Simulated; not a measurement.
The system is Sb.

```
Sb
1.0
    -1.87134    1.87134    1.87134
     1.87134   -1.87134    1.87134
     1.87134    1.87134   -1.87134
Sb
1
Direct
  0.00000 0.00000 0.00000
```

This isn't the form of Sb at room conditions, which is rhombohedral.

Base run:

| Property | Result |
| --- | --- |
| Program | unnamed code |
| Functional | LDA |
| Potentials or basis | all-electron LAPW, scalar-relativistic |
| Cutoff | 172 eV |
| Density cutoff | 688 eV |
| Basis error allowed | 0.001 eV/atom |
| k mesh | 10 × 10 × 10 |
| Occupations | fermi-dirac, width 0.05 eV |
| Spin | no spin polarisation |

Its results: pressure -1.2 GPa.

Q: The run is repeated on the same cell with these changes: functional from LDA to r2SCAN. What comes out?

A: Pressure 2.5 GPa.

Not every run made on this cell is shown here.

Wall time of the runs: LDA band structure, 12 s; r2SCAN band structure, 15 s. They ran on one thread of Intel Xeon at 2.5 GHz (Skylake/Cascade Lake). Each time covers all that its run computed. The hosts were shared, and the program was a development build.
